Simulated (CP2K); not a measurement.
SnSe: equation of state with LDA

Crystal: SnSe.

```
Sn Se
1.0
     4.25678    0.00000    0.00000
     2.12839    3.68648    0.00000
     2.12839    1.22883    3.47565
Sn Se
1 1
Direct
  0.00000 0.00000 0.00000
  0.50000 0.50000 0.50000
```

Measurements of this composition are mostly on another form, of space group No. 62.

- Program: CP2K 2026.2
- Task: equation of state
- Functional: LDA
- Potentials or basis: GTH_POTENTIALS Sn GTH-PADE-q4, Se GTH-PADE-q6; DZVP-MOLOPT-PBE-GTH basis
- Density cutoff: 6123 eV
- k mesh: 8 × 8 × 8
- Occupations: fermi-dirac, width 0.05 eV
- Spin: no spin polarisation
- SCF solver: diagonalisation with k points
- Quickstep method: GPW
- EPS_DEFAULT: 1.0E-9
- EPS_SCF: 1.0E-6
- MAX_SCF: 100
- SCF_GUESS: ATOMIC
- k points reduced by the point group: yes
- Mesh centred on Gamma: yes
- CHOLESKY: OFF
- EPS_EIGVAL: 1.0E-7
- MIXING METHOD: BROYDEN_MIXING
- MIXING ALPHA: 0.4
- NBUFFER: 8
- NGRIDS: 5
- Basis sets: Sn DZVP-MOLOPT-PBE-GTH-q4, Se DZVP-MOLOPT-PBE-GTH-q6
- Potentials: Sn GTH-PADE-q4 of GTH_POTENTIALS, Se GTH-PADE-q6 of GTH_POTENTIALS
- ADDED_MOS: [10]
- REL_CUTOFF (Ry): 60 Ry
- MIXING BETA (1/bohr): 1.5 1/bohr
- CUTOFF of the grids: 450 Ry

```yaml
Equilibrium_volume: "25.63 Å³/atom (rough: see the caveat)"
Bulk_modulus: 59 GPa (rough)
```

Energy against volume, from the lowest point:
```
volume (Å³/atom)  energy (meV/atom)
          25.635               0.00
          26.180               2.06
          26.725               7.99
          27.271              17.33
          27.816              29.72
          28.362              44.88
          28.907              62.49
```

All runs of the series together: 59 s on 2 threads of Arm Neoverse V2, on a shared host.

Caveat: the minimum lies near or beyond the end of the volumes run; the basis of atomic orbitals isn't converged, which shifts pressures, moduli and gaps.
